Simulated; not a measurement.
**CaSiAu: what symmetry allows forces and stress to be**

```yaml
crystal:
  lattice:
    - [4.28427, 0.00000, 0.00000]
    - [-2.14214, 4.11093, 0.04347]
    - [0.00000, 0.04573, 4.19123]
  atoms:
    - { symbol: Ca, position: [0.30692, 0.61385, 0.98194] }
    - { symbol: Si, position: [0.01355, 0.02710, 0.50307] }
    - { symbol: Au, position: [0.67953, 0.35906, 0.51498] }
```

The calculation used an electronic-structure code, DFT PBE, scalar-relativistic, plane waves, PAW.

Settings: cutoff 420 eV, Γ-centred mesh 10×10×10 on the computed 3-atom cell, Gaussian smearing of 0.10 eV; no spin polarisation.

This distorted cell has space group Cm, with 2 operations.

Q: Without a calculation: in which directions can each atom feel a force?

A: A force must be left unchanged by every operation that keeps its atom in place, so it lies in the space that those operations leave fixed. Atoms that the group maps onto each other feel forces of one size.
```
atom site symmetry operations at the site equivalent to atom allowed force (Cartesian)
 Ca1              m                       2                   1  in the plane normal to (1.00, 0.00, 0.00)
 Si2              m                       2                   2  in the plane normal to (1.00, 0.00, 0.00)
 Au3              m                       2                   3  in the plane normal to (1.00, 0.00, 0.00)
```

That leaves 6 independent force components of 9, tied by 2 conditions that the forces sum to zero, so 4 remain. A relaxation in this cell that keeps the symmetry moves the atoms in these directions alone.

Q: And the stress tensor?

A: It must be invariant under the point group, which leaves 4 independent components: xz, xy vanish.

Q: Do the computed values obey this?

A: Yes. Forces (eV/Å):
```
Ca1  0.000  0.524  0.220
Si2  0.000 -0.498 -0.002
Au3  0.000 -0.026 -0.219
```

Stress (GPa, compression positive, xx yy zz yz xz xy): -3.00 -9.83 -2.79 0.23 0.00 0.00. The program imposes the same operations on density, forces and stress, so this confirms the analysis and is no independent test of the calculation.

Spin–orbit coupling is left out, which can shift energies with elements as heavy as these.

Timing: the PBE single point behind this (3 atoms in its input) took 35 s of wall time on one thread (processor not recorded). The program was a development build.
